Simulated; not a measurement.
# Mn3Si (Fm-3m): notebook

One crystal, Mn3Si, is run at these levels: PBE; tasks: single point.

Everything below comes from runs of the program. Logs are shortened: lines on timing, memory, paths and dates and some standing lists are left out, and cuts for length are marked.

## (1) The crystal as given

The structure is cubic, space group Fm-3m (No. 225). The conventional cell has a = 5.722 Å, b = 5.722 Å, c = 5.722 Å, α = 90.00°, β = 90.00°, γ = 90.00°. Mn (site symmetry -43m) is surrounded by 4 Mn at 2.48 Å and 4 Si at 2.48 Å. Around Mn (site symmetry m-3m) lie 8 Mn at 2.48 Å. Si (site symmetry m-3m) has 8 Mn at 2.48 Å as nearest neighbours.

## (2) Single point, PBE, collinear spin, program default start

input.yaml reads:

```yaml
crystal:
  lattice:
    - [0.0, 2.861, 2.861]
    - [2.861, 0.0, 2.861]
    - [2.861, 2.861, 0.0]
  atoms:
    - { symbol: Mn, position: [0.75, 0.75, 0.75] }
    - { symbol: Mn, position: [0.25, 0.25, 0.25] }
    - { symbol: Mn, position: [0.5, 0.5, 0.5] }
    - { symbol: Si, position: [0.0, 0.0, 0.0] }
hamiltonian:
  xc: pbe
  pseudopotentials: { kind: paw }
magnetization:
  spin_polarized: true
  initial_magnetization: 0.0
  spin_locking: { lock_magnetization: hard }
kpoints:
  mp_grid: { grid: [7, 7, 7] }
scf:
  occupations: { method: fermi_dirac, width: 0.05 }
  lower_state_search: "off"
output:
  forces: true
  stress: true
  eigenvalues: true
```

Potentials or basis: built-in PAW.

On the command line:

```sh
dft run input.yaml --threads 2 --pin off --max-ram 5632MiB --backend cpu --events-out ev --progress --plain --runs-dir out
```

Standard output:

```text
Warning: output.stress: scf.convergence.dr2_threshold = 1e-7 eV (the SCF's general default) is looser than the 4e-10 eV advised for a printed stress (1e-10 eV for each atom of the cell: 4). What an SCF threshold leaves in a stress goes as its square root, and in the free energy as the threshold itself, and one threshold admits the most on a small cell: of the crystals measured, under no hybrid functional and no lock of the moments, on runs that ended without the residual-converged pass, on stresses that held no estimate of that error, the worst erred by over 100 MPa in a component at 1e-7 eV an atom and by under 5 at 1e-10. Set scf.convergence.dr2_threshold to 4e-10 eV or tighter. The threshold is an SCF's pass mark: one that does not reach it within its budget of iterations ends unconverged, or closes short of it on a stop that the run arms, and scf.convergence.dr2_threshold's page says what that costs each kind of run
Warning: RAYON_NUM_THREADS=2 ignored (pool sized by the plan → 2); use --threads N
Engine: dft, aarch64-unknown-linux-gnu
Pseudopotentials: kind: paw
Pseudopotential: Mn, paw, valence charge 15, recommended cutoff 420 eV (normal), Mn.paw
Pseudopotential: Si, paw, valence charge 4, recommended cutoff 420 eV (normal), Si.paw
Functional definition: PBE
  parameter kappa = 0.804
  parameter beta = 0.06672455060314922
  exchange = pbe_x(kappa = kappa, mu = beta*pi^2/3)
  correlation = pbe_c(beta = beta)
Crystal: 4 atoms, lattice volume = 46.836 Å³
Basis set: ecut = 420 eV, 941 PW (Γ), exchange–correlation on 60×60×60 points (8 copies of the dense FFT grid, shifted against one another)
Bands: 30, of which v1, the nominal top of the filled ones, is band 25 counted from 1 (24 counted from 0)
Symmetry: 48 space group operations
Space group: Fm-3m (ITA 225), of the structure as read, at distance tolerance 3.6e-5 Å
k-points: 20 of 343
Non-local potential: Mn, projectors of the file, l = 0: 3, l = 1: 2, l = 2: 3, l = 3: 1
Non-local potential: Si, projectors of the file, l = 0: 2, l = 1: 2, l = 2: 2
PAW form: soft (Blöchl's): semilocal exchange-correlation on the pseudo side does not see the compensation charge
PAW one-centre angular grid: Mn, 590 points (default); XC on 64 Gauss nodes
PAW one-centre angular grid: Si, 110 points (default); XC on 64 Gauss nodes
Initial density: superposition of atomic densities (chi_scale 0.1, normalization cell, long waves kept (reshape's long-wave potential 0.00 eV rms))
Initial wavefunctions: pseudopotential atomic-orbital guess
Functional: x = pbe(κ = 0.804, μ = 0.2195149727645171), c = pbe(β = 0.06672455060314922)
SCF iter   1: F=—  HF=-12333.656761 eV  |F-HF|=—  |Δ(HF+E_count)|=         —  Δρ=5.02e-2 (↑5.02e-2 ↓5.02e-2)  dr2=3.85e0  dr2_m=0.00e0  M=0.000 μB ∫|m|=0.000 μB  β_m=0.30  ethr=3.10e-3  ⟨swp⟩=5.4  Hψ=2136  notcnv=0
preconditioner: auto → Kerker (q_TF=auto, 2.749 Å⁻¹)  [metal: Δε(μ)=0.045 eV  Ē_g=4.134 eV  σ=0.050 eV  W_gap=0.22  n_scr=14 (ndim 8)  ℏωp=27.1 eV  f_vac=0.000  D(μ)=5.01/eV (n_scr^D=64)]
spin=Collinear: Kerker preconditioning applied to the charge; magnetization (m = ρ↑ − ρ↓) channel mixes plain (no charge-response kernel on spin).
SCF iter   2: F=—  HF=-12333.894637 eV  |F-HF|=—  |Δ(HF+E_count)|=   2.38e-1  Δρ=1.02e-1 (↑1.02e-1 ↓1.02e-1)  dr2=2.18e1  dr2_m=0.00e0  M=0.000 μB ∫|m|=0.000 μB  β_m=0.14  ethr=3.10e-3  ⟨swp⟩=2.5  Hψ=1076  notcnv=0  recentre
SCF iter   3: F=—  HF=-12333.404089 eV  |F-HF|=—  |Δ(HF+E_count)|=   4.91e-1  Δρ=3.97e-2 (↑3.97e-2 ↓3.97e-2)  dr2=2.54e0  dr2_m=0.00e0  M=0.000 μB ∫|m|=0.000 μB  β_m=0.10  ethr=3.10e-3  ⟨swp⟩=2.9  Hψ=918  notcnv=0
SCF iter   4: F=—  HF=-12333.193252 eV  |F-HF|=—  |Δ(HF+E_count)|=   2.11e-1  Δρ=1.78e-2 (↑1.78e-2 ↓1.78e-2)  dr2=4.85e-1  dr2_m=0.00e0  M=0.000 μB ∫|m|=0.000 μB  β_m=0.06  ethr=3.10e-3  ⟨swp⟩=2.0  Hψ=836  notcnv=0
SCF iter   5: F=—  HF=-12333.107500 eV  |F-HF|=—  |Δ(HF+E_count)|=   8.58e-2  Δρ=1.27e-2 (↑1.27e-2 ↓1.27e-2)  dr2=3.11e-1  dr2_m=0.00e0  M=0.000 μB ∫|m|=0.000 μB  β_m=0.19  ethr=9.89e-4  ⟨swp⟩=2.0  Hψ=678  notcnv=0
SCF iter   6: F=—  HF=-12333.008082 eV  |F-HF|=—  |Δ(HF+E_count)|=   9.94e-2  Δρ=9.40e-3 (↑9.40e-3 ↓9.40e-3)  dr2=1.89e-1  dr2_m=0.00e0  M=0.000 μB ∫|m|=0.000 μB  β_m=0.29  ethr=6.35e-4  ⟨swp⟩=2.4  Hψ=966  notcnv=0
SCF iter   7: F=—  HF=-12333.001435 eV  |F-HF|=—  |Δ(HF+E_count)|=   6.65e-3  Δρ=1.72e-3 (↑1.72e-3 ↓1.72e-3)  dr2=5.16e-3  dr2_m=0.00e0  M=0.000 μB ∫|m|=0.000 μB  β_m=0.63  ethr=3.86e-4  ⟨swp⟩=1.9  Hψ=682  notcnv=0
SCF iter   8: F=—  HF=-12333.000186 eV  |F-HF|=—  |Δ(HF+E_count)|=   1.25e-3  Δρ=6.25e-4 (↑6.25e-4 ↓6.25e-4)  dr2=3.98e-4  dr2_m=0.00e0  M=0.000 μB ∫|m|=0.000 μB  β_m=0.64  ethr=1.05e-5  ⟨swp⟩=2.0  Hψ=959  notcnv=0
SCF iter   9: F=—  HF=-12333.000128 eV  |F-HF|=—  |Δ(HF+E_count)|=   5.84e-5  Δρ=3.36e-4 (↑3.36e-4 ↓3.36e-4)  dr2=2.66e-4  dr2_m=0.00e0  M=0.000 μB ∫|m|=0.000 μB  β_m=0.70  ethr=8.12e-7  ⟨swp⟩=2.1  Hψ=821  notcnv=0
SCF iter  10: F=—  HF=-12333.000116 eV  |F-HF|=—  |Δ(HF+E_count)|=   1.21e-5  Δρ=5.57e-5 (↑5.57e-5 ↓5.57e-5)  dr2=5.08e-6  dr2_m=0.00e0  M=0.000 μB ∫|m|=0.000 μB  β_m=0.84  ethr=5.44e-7  ⟨swp⟩=1.0  Hψ=600  notcnv=0
SCF iter  11: F=—  HF=-12333.000144 eV  |F-HF|=—  |Δ(HF+E_count)|=   2.83e-5  Δρ=2.26e-5 (↑2.26e-5 ↓2.26e-5)  dr2=5.22e-7  dr2_m=0.00e0  M=0.000 μB ∫|m|=0.000 μB  β_m=0.88  ethr=1.04e-8  ⟨swp⟩=1.0  Hψ=600  notcnv=0
SCF iter  12: F=—  HF=-12333.000144 eV  |F-HF|=—  |Δ(HF+E_count)|=   1.56e-7  Δρ=1.85e-5 (↑1.85e-5 ↓1.85e-5)  dr2=7.86e-7  dr2_m=0.00e0  M=0.000 μB ∫|m|=0.000 μB  β_m=0.81  ethr=1.07e-9  ⟨swp⟩=2.0  Hψ=869  notcnv=0
SCF iter  13: F=-12333.000144 eV  HF=-12333.000144 eV  |F-HF|=3.25e-9  |Δ(HF+E_count)|=   3.49e-8  Δρ=1.72e-6 (↑1.72e-6 ↓1.72e-6)  dr2=4.10e-9  dr2_m=0.00e0  M=0.000 μB ∫|m|=0.000 μB  ethr=2.04e-10  ⟨swp⟩=3.0  Hψ=1890  notcnv=0
SCF 1 converged in 13 iterations: F = -12333.000144 eV  dr2 = 4.10e-9
SCF converged after 13 iterations
Stability checked in part: among states of this total moment the steps that led to this state did not find it unstable. No probe was made; neither looks for a lower state of another moment (fixed_total_moment; see scf.lower_state_search)
Magnetization: 0.0000 μB (24.5000 up, 24.5000 down)
Absolute magnetization: 0.0000 μB (∫|ρ↑−ρ↓|)
Spin contamination: 0.0000 ħ² per cell (⟨S²⟩ above its minimum at these occupations)
Per-site moments (μB) at R_I (Å): [(0.0, 1.0220507055937524), (0.0, 1.0220507055937527), (0.0, 1.0220507055937524), (0.0, 1.0220507055937524)]
Free energy (F): -12333.000144 eV
Harris-Foulkes:  -12333.000144 eV  (|F-HF|=3.25e-9)
Internal energy: -12332.941930 eV  (E = F + TS)
E sigma→0 (E₀):  -12332.971037 eV
Entropy (-TS):   -0.058214 eV (-14.554 meV/atom)
Fermi energy:    17.264618 (↑ 17.264618, ↓ 17.264618) eV
--- Per-component energies (eV) ---
  E_band       = -565.408456
  E_kinetic    = 966.589768
  E_local      = -5732.837380  (includes V_loc(G=0)·N_el)
  E_nonlocal   = 738.005383
  E_hartree    = 2421.348016
  E_xc         = -401.471508
  E_vxc        = -490.538607  (∫ρ·V_xc dr)
  E_paw        = -4406.308755  (= ΣΔE_a)
  E_vpaw       = -889.324275  (= ΣTr[D̂ρ^β])
  E_aug_tail   = -0.000021  (compensation charges beyond the density's cutoff)
  E_ewald      = -5918.267432
  E_smearing   = -0.058214  (= −TS)
  E_closure    = 0.000000  (closes the sum)
  Σ components = -12333.000144   (vs F -12333.000144, Δ=0.00e0)
--- Forces (eV/Å), atoms counted from 1 ---
  atom   1  Mn    -0.00000000     0.00000000     0.00000000
  atom   2  Mn     0.00000000     0.00000000     0.00000000
  atom   3  Mn     0.00000000     0.00000000    -0.00000000
  atom   4  Si    -0.00000000    -0.00000000     0.00000000
  max |Σ_I F_I| component: 1.39e-17 eV/Å
--- Stress (GPa, compression-positive) ---
      -17.470063      -0.000000       0.000000
       -0.000000     -17.470063      -0.000000
        0.000000      -0.000000     -17.470063
  P = ⅓ Tr σ = -17.4701 GPa (-174.701 kbar)
--- Band table (eV; the first three rows and the last of 40) ---
  k-point 0 ↑: bands = ["-62.2983", "-61.7360", "-61.7193", "-31.0770", "-31.0770", "-31.0770", "-30.5520", "-30.5520", "-30.5520", "-30.4346", "-30.4346", "-30.4346", "6.1743", "13.4078", "13.4078", "13.4078", "13.6846", "13.6846", "15.1569", "15.1569", "15.1569", "17.5641", "17.5641", "17.5641", "17.7315", "17.7315", "18.2600", "18.2600", "20.7741", "21.7162"]
  k-point 1 ↑: bands = ["-62.2970", "-61.7360", "-61.7206", "-31.0807", "-31.0807", "-31.0782", "-30.5455", "-30.5455", "-30.5379", "-30.4488", "-30.4376", "-30.4376", "6.4416", "13.0754", "13.2246", "13.2246", "14.0811", "14.0811", "15.0387", "15.1278", "15.1278", "17.2223", "17.3377", "17.3377", "17.7005", "17.7005", "18.2484", "18.2484", "20.6400", "21.5806"]
  k-point 2 ↑: bands = ["-62.2939", "-61.7355", "-61.7241", "-31.0886", "-31.0886", "-31.0787", "-30.5297", "-30.5297", "-30.5075", "-30.4816", "-30.4458", "-30.4458", "7.1819", "12.1485", "13.1419", "13.1419", "14.6514", "14.6514", "14.7648", "15.1374", "15.1374", "16.8592", "16.8605", "16.8605", "17.6593", "17.6593", "18.0909", "18.0909", "19.3324", "21.3812"]
  k-point 19 ↓: bands = ["-62.2890", "-61.7330", "-61.7317", "-31.1176", "-31.0903", "-31.0739", "-30.5643", "-30.4914", "-30.4767", "-30.4740", "-30.4595", "-30.4530", "8.7490", "11.9269", "12.0592", "13.3824", "14.0939", "14.9683", "15.1914", "15.2863", "15.9354", "16.0779", "16.2900", "16.8201", "17.1227", "17.2967", "17.7726", "17.8281", "18.4334", "18.6893"]
```

Run time: 1.4 s. Hardware: 2 threads of Arm Neoverse V1, shared host; peak memory 0.33 GiB.

Results:

```
Free energy     : -12333.0001 eV
Pressure        : -17.5 GPa
Net moment      : 0.00 μB per cell
Absolute moment : 0.00 μB per cell
```

Caveat: the total moment is fixed, so each spin has its own Fermi level; the thresholds are loose for stress.

(Continued in part 2 of 3.)
